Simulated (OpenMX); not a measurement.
The system is SiO2.

```
Si O
1.0
     3.97557    2.29530    2.61654
    -3.97557    2.29530    2.61654
     0.00000   -4.59060    2.61654
Si O
3 6
Direct
  0.28433 0.50000 0.71567
  0.50000 0.71567 0.28433
  0.71567 0.28433 0.50000
  0.33352 0.66648 0.00000
  0.66648 0.00000 0.33352
  0.00000 0.33352 0.66648
  0.69051 0.50000 0.30949
  0.50000 0.30949 0.69051
  0.30949 0.69051 0.50000
```

The cell comes from a database or a generator and needn't be the stable form of this composition.

| Item | Value |
| --- | --- |
| Program | OpenMX 3.8.5 |
| Task | single point |
| Functional | PBE |
| Potentials or basis | OpenMX 2013 PBE set, Si7.0-s2p2d1, O6.0-s2p2d1, grid cutoff 400 Ry |
| k mesh | 5 × 5 × 5 |
| Occupations | fermi-dirac, width 0.05 eV |
| Spin | no spin polarisation |

On this cell: pressure 7.5 GPa; largest force 1.028 eV/Å; band gap on the k mesh 6.34 eV, indirect (least direct gap 6.38 eV).

The same run follows on a disturbed copy (atoms moved at random, drawn with an rms of 0.05 Å):

```
Si O
1.0
     3.97557    2.29530    2.61654
    -3.97557    2.29530    2.61654
     0.00000   -4.59060    2.61654
Si O
3 6
Direct
  0.29809 0.51104 0.71716
  0.50199 0.72280 0.28192
  0.72500 0.28199 0.50598
  0.32883 0.66441 0.99771
  0.65689 0.99418 0.31737
  0.00316 0.33678 0.66226
  0.69334 0.49740 0.31900
  0.49368 0.31114 0.69276
  0.31652 0.69124 0.50483
```

Problem. What does the disturbed cell give?

Solution. The energy moves by +62.4 meV/atom; pressure 9.3 GPa; largest force 4.709 eV/Å; band gap on the k mesh 6.22 eV, indirect (least direct gap 6.30 eV).

Forces in eV/Å, atoms in the order of the input:
```
Si  -0.303 -1.398 -2.359
Si   2.526 -2.575 -2.657
Si  -1.744 -0.562 -1.981
O   -1.068 -1.060  1.426
O   -1.298  2.089  4.016
O    1.566 -0.423  1.739
O   -1.125  1.630 -0.179
O    3.272  0.238 -0.012
O   -1.826  2.065  0.003
```

Caveats: an odd mesh through Γ misses points on the zone boundary, where band edges often lie; the basis of atomic orbitals isn't converged, which shifts pressures, moduli and gaps; forces of over 1 eV/Å show positions far from the minimum, so gaps and moduli don't describe the material at rest (some runs).

Timing: of two timed runs behind this (PBE single point; inputs of 9 atoms), the shorter needed 2.4 min of wall time and the longer 2.5 min, on one thread of Arm Neoverse V2. Launch command: `openmx SiO2.dat -nt 1 > SiO2.std`. The hosts were shared with other jobs, which can slow a run.
